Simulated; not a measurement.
B in its lowest state found on the top face of a (110) slab of Si2W (I4/mmm (No. 139)), 4 planes, outer planes Si2W (top) and Si2W (bottom); 1 a cell of 17.70 Å², its atoms last:

```yaml
crystal:
  lattice:
    - [4.52902, 0.00000, 0.00000]
    - [-2.26451, 3.90787, 0.00000]
    - [0.00000, 0.00000, 25.79353]
  atoms:
    - { symbol: Si, position: [0.16550, 0.33100, 0.32954] }
    - { symbol: Si, position: [0.83450, 0.66900, 0.32954] }
    - { symbol: W, position: [0.50000, 0.00000, 0.32954] }
    - { symbol: Si, position: [0.66550, 0.33100, 0.41733] }
    - { symbol: Si, position: [0.33450, 0.66900, 0.41733] }
    - { symbol: W, position: [0.00000, 0.00000, 0.41733] }
    - { symbol: Si, position: [0.16632, 0.33048, 0.50480] }
    - { symbol: Si, position: [0.83571, 0.66937, 0.50482] }
    - { symbol: W, position: [0.50091, 0.99995, 0.50490] }
    - { symbol: Si, position: [0.67143, 0.36587, 0.59301] }
    - { symbol: Si, position: [0.30553, 0.63407, 0.59297] }
    - { symbol: W, position: [0.00749, 0.00000, 0.59048] }
    - { symbol: B, position: [0.60117, 0.99985, 0.63883] }
```

Method: DFT PBEsol, scalar-relativistic, plane waves, PAW. Settings: cutoff 420 eV, Γ-centred mesh 7×7×1 on the computed 13-atom cell, Gaussian smearing of 0.10 eV; no spin polarisation. A dipole correction removes the field between periodic images along c.

The clean top face has a work function of 4.43 eV. Adsorption changes the slab's dipole along +c by Δp = -0.0694 e·Å a cell (-0.33 D an adsorbate).

Q: What change of work function does the Helmholtz equation give?

A: A sheet of dipoles makes a step in an electron's potential energy of −e·Δp/(ε0·A), and e/ε0 = 180.95 eV·Å for Δp in e·Å: −180.95 × (-0.0694)/17.70 = +0.71 eV. This is the change of φ(top) − φ(bottom). If the bottom face is unmoved, φ(top) becomes 5.14 eV.

Q: How does that compare with the calculation?

A: φ(top) changes by +0.56 eV and φ(bottom) by -0.14 eV, so their difference changes by +0.70 eV. The slab is thin enough for the adsorbate to shift the Fermi level against the bottom face too.

Q: What does the sign say about the electrons?

A: The change of dipole points into the surface (negative end outward), so the work function rises. Electrons gather on the vacuum side. Δp also holds the adsorbate's own dipole and the moves of the surface atoms, so it isn't a charge transfer alone.

Spin-orbit coupling is left out, which matters for the bands of heavy elements.

Wall time of the runs, where recorded: PBEsol cell relaxation (3 atoms), 1.7 min; PBEsol single point, 2.8 min; PBEsol relaxation (4 runs, 12 to 13 atoms), 2.4 to 8 min each. They ran on one thread of various AMD EPYC and Intel Xeon processors (where recorded). Launch command of the longest: `dft run input.yaml --threads 1 --pin off --max-ram 2560MiB --backend cpu --events-out ev --progress --plain --runs-dir out`. The times give a sense of scale, and aren't a controlled comparison. Some hosts were shared, and the program was a development build.
